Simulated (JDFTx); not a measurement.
# ZrO2 (Fm-3m) in JDFTx: notebook

The runs below take ZrO2 through relaxation of cell and atoms, single point, with PBE+D3, PBE.

Everything below comes from runs of JDFTx 1.7.0 (patched build). Logs are shortened: lines on timing, memory, paths and dates and some standing lists are left out, and cuts for length are marked. The log counts tension as positive stress, the text compression.

## Step 1: Starting point

Symmetry: Fm-3m, No. 225, cubic system. The conventional cell has a = 5.090 Å, b = 5.090 Å, c = 5.090 Å, α = 90.00°, β = 90.00°, γ = 90.00°. Around Zr (site symmetry m-3m) lie 8 O at 2.20 Å. O (site symmetry -43m) has 4 Zr at 2.20 Å as nearest neighbours.

Measurements of this composition are mostly on another form, of space group No. 14.

## Step 2: Relaxation of cell and atoms, PBE+D3

Input file ZrO2.in:

```
lattice \
    0.0000000000     4.8094903812     4.8094903812 \
    4.8094903812     0.0000000000     4.8094903812 \
    4.8094903812     4.8094903812     0.0000000000
coords-type Lattice
ion Zr     0.0000000000     0.0000000000     0.0000000000 1
ion O      0.7500000000     0.7500000000     0.7500000000 1
ion O      0.2500000000     0.2500000000     0.2500000000 1

ion-species pseudo/Zr.upf
ion-species pseudo/O.upf
elec-cutoff 42 336
elec-ex-corr gga-PBE
van-der-waals D3
kpoint-folding 9 9 9
elec-smearing Fermi 0.0018374661
elec-n-bands 18
electronic-SCF nIterations 100 energyDiffThreshold 1e-09
electronic-minimize nIterations 30 energyDiffThreshold 1e-7
forces-output-coords Cartesian
lattice-minimize nIterations 40 energyDiffThreshold 1e-6

dump-name run.$VAR
dump End Ecomponents EigStats BandEigs Kpoints Forces Stress
```

Potentials or basis: PseudoDojo-SR-PBE-0.5-standard.

Started as:

```bash
jdftx -c 1 -i ZrO2.in -o ZrO2.out
```

What it wrote:

```text
*************** JDFTx 1.7.0 (patched build) ***************

Input parsed successfully to the following command list (including defaults):
[... the input with its defaults ...]

---------- Setting up symmetries ----------

Found 48 point-group symmetries of the bravais lattice
Found 48 space-group symmetries with basis
Applied RMS atom displacement 0 bohrs to make symmetries exact.

---------- Initializing the Grid ----------
R =
[            0      4.80949      4.80949  ]
[      4.80949            0      4.80949  ]
[      4.80949      4.80949            0  ]
unit cell volume = 222.499
G =
[  -0.653207   0.653207   0.653207  ]
[   0.653207  -0.653207   0.653207  ]
[   0.653207   0.653207  -0.653207  ]
Minimum fftbox size, Smin = [  60  60  60  ]
Chosen fftbox size, S = [  60  60  60  ]

---------- Initializing tighter grid for wavefunction operations ----------
R =
[            0      4.80949      4.80949  ]
[      4.80949            0      4.80949  ]
[      4.80949      4.80949            0  ]
unit cell volume = 222.499
G =
[  -0.653207   0.653207   0.653207  ]
[   0.653207  -0.653207   0.653207  ]
[   0.653207   0.653207  -0.653207  ]
Minimum fftbox size, Smin = [  40  40  40  ]
Chosen fftbox size, S = [  40  40  40  ]

---------- Exchange Correlation functional ----------
Initalized PBE GGA exchange.
Initalized PBE GGA correlation.

---------- Setting up pseudopotentials ----------
Width of ionic core gaussian charges (only for fluid interactions / plotting) set to 0

Reading pseudopotential file 'pseudo/Zr.upf':
  'Zr' pseudopotential, 'PBE' functional
  Generated using ONCVPSP code by D. R. Hamann
  12 valence electrons, 4 orbitals, 6 projectors, 1001 radial grid points, with lMax = 2
    4S    l: 0   occupation:  2.0   eigenvalue: -2.003021
    4P    l: 1   occupation:  6.0   eigenvalue: -1.192945
    4D    l: 2   occupation:  2.0   eigenvalue: -0.132262
    5S    l: 0   occupation:  2.0   eigenvalue: -0.163149
  Core radius for overlap checks: 1.48 bohrs.

Reading pseudopotential file 'pseudo/O.upf':
  'O' pseudopotential, 'PBE' functional
  Generated using ONCVPSP code by D. R. Hamann
  6 valence electrons, 2 orbitals, 5 projectors, 936 radial grid points, with lMax = 2
    2S    l: 0   occupation:  2.0   eigenvalue: -0.880572
    2P    l: 1   occupation:  4.0   eigenvalue: -0.331869
  Core radius for overlap checks: 1.39 bohrs.

Initialized 2 species with 3 total atoms.

Folded 1 k-points by 9x9x9 to 729 k-points.

---------- Setting up k-points, bands, fillings ----------
Reduced to 35 k-points under symmetry.
Computing the number of bands and number of electrons
Calculating initial fillings.
nElectrons:  24.000000   nBands: 18   nStates: 35

----- Setting up reduced wavefunction bases (one per k-point) -----
average nbasis = 2892.405 , ideal nbasis = 2892.645

Initializing DFT-D3 calculator:
	Parameters set for gga-PBE functional
	s6:  1.000  s_r6:  1.217
	s8:  0.722  s_r8:  1.000
	Per-atom parameters loaded for:
	Zr:  sqrtQ[a0]:  7.434  Rcov[a0]:  2.627  CN: [ 0.00 1.94 3.91 ]
	 O:  sqrtQ[a0]:  2.594  Rcov[a0]:  1.191  CN: [ 0.00 0.99 1.99 ]

---------- Setting up ewald sum ----------
Optimum gaussian width for ewald sums = 2.041649 bohr.
Real space sum over 1331 unit cells with max indices [  5  5  5  ]
Reciprocal space sum over 3375 terms with max indices [  7  7  7  ]

Computing DFT-D3 correction:
# coordination-number Zr 15.407
# coordination-number O 3.966 3.966
# diagonal-C6 Zr 458.69
# diagonal-C6 O 10.37 10.37
EvdW_6 =   -0.009477
EvdW_8 =   -0.011431

---------- Allocating electronic variables ----------
Initializing wave functions:  linear combination of atomic orbitals
Zr pseudo-atom occupations:   s ( 2 2 )  p ( 6 )  d ( 2 )
O pseudo-atom occupations:   s ( 2 )  p ( 4 )
	FillingsUpdate:  mu: +0.633836003  nElectrons: 24.000000
LCAOMinimize: Iter:   0  F: -79.2034495612459040  |grad|_K:  1.012e-02  alpha:  1.000e+00
	FillingsUpdate:  mu: +0.606214530  nElectrons: 24.000000
LCAOMinimize: Iter:   1  F: -79.3387914981692290  |grad|_K:  8.371e-03  alpha:  1.088e-01  linmin: -2.874e-01  cgtest:  9.095e-01
LCAOMinimize: Encountered beta<0, resetting CG.
[... 19 lines of inner loops ...]
LCAOMinimize: Iter:   8  F: -79.5357050554079024  |grad|_K:  3.199e-07  alpha:  3.544e-01  linmin:  1.449e-05  cgtest:  2.584e-04
	FillingsUpdate:  mu: +0.538383896  nElectrons: 24.000000
LCAOMinimize: Iter:   9  F: -79.5357050559486822  |grad|_K:  1.527e-09  alpha:  8.378e-01  linmin:  1.140e-01  cgtest: -3.407e-01
LCAOMinimize: Converged (|Delta F|<1.000000e-06 for 2 iters).

--------- Lattice Minimization ---------

Computing DFT-D3 correction:
# coordination-number Zr 15.407
# coordination-number O 3.966 3.966
# diagonal-C6 Zr 458.69
# diagonal-C6 O 10.37 10.37
EvdW_6 =   -0.009477
EvdW_8 =   -0.011431
[... 64 lines left out ...]
# Energy components:
   Eewald =      -67.5616558131758751
       EH =       13.4730187978278000
     Eloc =      -48.1111198656866534
      Enl =        0.1775348206396736
     EvdW =       -0.0209078428540664
      Exc =      -18.4771989256866931
 Exc_core =        4.2839623816740975
       KE =       36.5927230866590634
-------------------------------------
     Etot =      -79.6436433606026526
       TS =        0.0000000000000021
-------------------------------------
        F =      -79.6436433606026526

LatticeMinimize: Iter:   0  F: -79.643643360602653  |grad|_K:  1.412e-04

#--- Lowdin population analysis ---
# oxidation-state Zr +1.486
# oxidation-state O -0.698 -0.698

Computing DFT-D3 correction:
# coordination-number Zr 15.406
# coordination-number O 3.966 3.966
# diagonal-C6 Zr 458.69
# diagonal-C6 O 10.37 10.37
EvdW_6 =   -0.009477
EvdW_8 =   -0.011430
[... 12 lines left out ...]
Computing DFT-D3 correction:
# coordination-number Zr 15.406
# coordination-number O 3.966 3.966
# diagonal-C6 Zr 458.69
# diagonal-C6 O 10.37 10.37
EvdW_6 =   -0.009477
EvdW_8 =   -0.011430
LatticeMinimize: 	Wolfe criterion not satisfied: alpha: 1  (E-E0)/|gdotd0|: -0.933692  gdotd/gdotd0: 0.919585 (taking cubic step)

Computing DFT-D3 correction:
# coordination-number Zr 15.405
# coordination-number O 3.966 3.966
# diagonal-C6 Zr 458.69
# diagonal-C6 O 10.37 10.37
EvdW_6 =   -0.009476
EvdW_8 =   -0.011429
[... 54 lines left out ...]
# Energy components:
   Eewald =      -67.5589298101205600
       EH =       13.4739222041922648
     Eloc =      -48.1144135610549171
      Enl =        0.1776692077376028
     EvdW =       -0.0209049390392272
      Exc =      -18.4770357520043511
 Exc_core =        4.2839623822200403
       KE =       36.5920868604708929
-------------------------------------
     Etot =      -79.6436434075982618
       TS =        0.0000000000000021
-------------------------------------
        F =      -79.6436434075982618

LatticeMinimize: Iter:   1  F: -79.643643407598262  |grad|_K:  9.154e-05  alpha:  3.000e+00  linmin: -1.000e+00

#--- Lowdin population analysis ---
# oxidation-state Zr +1.486
# oxidation-state O -0.698 -0.698

Computing DFT-D3 correction:
# coordination-number Zr 15.401
# coordination-number O 3.966 3.966
# diagonal-C6 Zr 458.69
# diagonal-C6 O 10.37 10.37
EvdW_6 =   -0.009474
EvdW_8 =   -0.011426
[... 50 lines left out ...]
# Energy components:
   Eewald =      -67.5540351347142263
       EH =       13.4756867651483230
     Eloc =      -48.1205384970074377
      Enl =        0.1777726522717329
     EvdW =       -0.0208997265001742
      Exc =      -18.4767851419566753
 Exc_core =        4.2839623830910361
       KE =       36.5911932742490364
-------------------------------------
     Etot =      -79.6436434254183752
       TS =        0.0000000000000021
-------------------------------------
        F =      -79.6436434254183752

LatticeMinimize: Iter:   2  F: -79.643643425418375  |grad|_K:  3.245e-05  alpha:  1.000e+00  linmin:  1.000e+00
LatticeMinimize: Converged (|Delta F|<1.000000e-06 for 2 iters).

#--- Lowdin population analysis ---
# oxidation-state Zr +1.486
# oxidation-state O -0.698 -0.698

Dumping 'run.eigStats' ...
	eMin: -1.318488 at state 0 ( [ +0.000000 +0.000000 +0.000000 ] spin 0 )
	HOMO: +0.447011 at state 24 ( [ +0.000000 +0.444444 -0.444444 ] spin 0 )
	mu  : +0.497635
	LUMO: +0.572510 at state 0 ( [ +0.000000 +0.000000 +0.000000 ] spin 0 )
	eMax: +0.935209 at state 24 ( [ +0.000000 +0.444444 -0.444444 ] spin 0 )
	HOMO-LUMO gap: +0.125499
	Optical gap  : +0.143167 at state 0 ( [ +0.000000 +0.000000 +0.000000 ] spin 0 )
Done!
[note: mu as printed may lie anywhere between the filled and the empty levels]
```

Run time: 2 min. Hardware: 1 thread of Arm Neoverse V2, shared host; peak memory 0.16 GiB.

Results:

```yaml
Free_energy: -2167.2139 eV
Relaxed_volume: 10.99 Å³/atom
Relaxed_cell: a = 3.600 Å, b = 3.600 Å, c = 3.600 Å, α = 60.00°, β = 60.00°, γ = 60.00°
Space_group_after_relaxing_to_0.05_Å: Fm-3m (No. 225)
Energy_gained_by_relaxing: 0.0 meV/atom
Ionic_steps: 3
Pressure_after_relaxing: 0.0 GPa
Band_gap_on_the_k_mesh: 3.41 eV, indirect (least direct gap 3.90 eV)
Loewdin_charges: Zr +1.49; O -0.70 e
```

Final structure:
```
Zr O
1.0
     0.00000    2.54536    2.54536
     2.54536    0.00000    2.54536
     2.54536    2.54536    0.00000
Zr O
1 2
Cartesian
  0.0000 0.0000 0.0000
  3.8180 3.8180 3.8180
  1.2727 1.2727 1.2727
```

Caveat: an odd mesh through Γ misses points on the zone boundary, where band edges often lie.

## Step 3: Single point, PBE

Input file ZrO2.in:

```
lattice \
    0.0000000000     4.8094903812     4.8094903812 \
    4.8094903812     0.0000000000     4.8094903812 \
    4.8094903812     4.8094903812     0.0000000000
coords-type Cartesian
ion Zr     0.0000000000     0.0000000000     0.0000000000 1
ion O      7.2142355718     7.2142355718     7.2142355718 1
ion O      2.4047451906     2.4047451906     2.4047451906 1

ion-species pseudo/Zr.upf
ion-species pseudo/O.upf
elec-cutoff 42 336
elec-ex-corr gga-PBE
kpoint-folding 4 4 4
elec-smearing Fermi 0.0018374661
elec-n-bands 18
electronic-SCF nIterations 100 energyDiffThreshold 1e-09
electronic-minimize nIterations 30 energyDiffThreshold 1e-7
converge-empty-states yes
forces-output-coords Cartesian

dump-name run.$VAR
dump End Ecomponents EigStats BandEigs Kpoints Forces Stress State
```

Potentials or basis: PseudoDojo-SR-PBE-0.5-standard.

Started as:

```bash
jdftx -c 1 -i ZrO2.in -o ZrO2.out
```

Run time: 20 s. Hardware: 1 thread of Arm Neoverse V2, shared host; peak memory 0.11 GiB.

The run converged. Its results:

```yaml
Free_energy: -2166.6446 eV
Pressure: 3.2 GPa
Band_gap_on_the_k_mesh: 3.37 eV, indirect (least direct gap 3.80 eV)
Loewdin_charges: Zr +1.49; O -0.70 e
```

Levels at points of the mesh, in eV from the valence-band top:
| k point | band 10 | band 11 | band 12 | band 13 | band 14 | band 15 |
| --- | --- | --- | --- | --- | --- | --- |
| (0.00, 0.00, 0.00) | -0.53 | -0.53 | -0.53 | 3.37 | 3.37 | 6.61 |
| (0.00, 0.00, 0.50) | -2.47 | -1.64 | -1.64 | 4.00 | 4.00 | 6.10 |
| (0.00, 0.50, 0.50) | -1.51 | -1.51 | 0.00 | 3.80 | 4.75 | 5.85 |

Caveat: the k mesh is coarse (spacing up to 0.53 Å⁻¹), so the values aren't converged.

## Step 4: For comparison

An earlier run on the cell as given: functional PBE; potentials or basis PseudoDojo-SR-PBE-0.5-standard; cutoff 1143 eV; density cutoff 9143 eV; k mesh 9 × 9 × 9; occupations fermi-dirac, width 0.05 eV; no spin polarisation.

- Pressure: 3.2 GPa
- Band gap on the k mesh: 3.42 eV, indirect (least direct gap 3.90 eV)
- Loewdin charges: Zr +1.49; O -0.70 e

## Step 5: The runs side by side

| task | level | cell | k mesh | further solve for the empty bands | mesh quality | gap on the mesh (eV) | pressure (GPa) |
| --- | --- | --- | --- | --- | --- | --- | --- |
| relaxation of cell and atoms | PBE+D3 | relaxed | 9 × 9 × 9 | no | not flagged | 3.41 | 0.0 |
| single point | PBE | as given | 4 × 4 × 4 | yes | coarse | 3.37 | 3.2 |
| single point | PBE | as given | 9 × 9 × 9 | yes | not flagged | 3.42 | 3.2 |

Alike in all rows: potentials or basis PseudoDojo-SR-PBE-0.5-standard; no spin polarisation; cutoff (eV) 1143; smearing fermi-dirac 0.05 eV.

Caveats: some runs use coarse meshes; an odd mesh through Γ misses points on the zone boundary, where band edges often lie (some runs).

Total energies depend on the potentials used, so only differences within one code and one set of settings carry meaning.
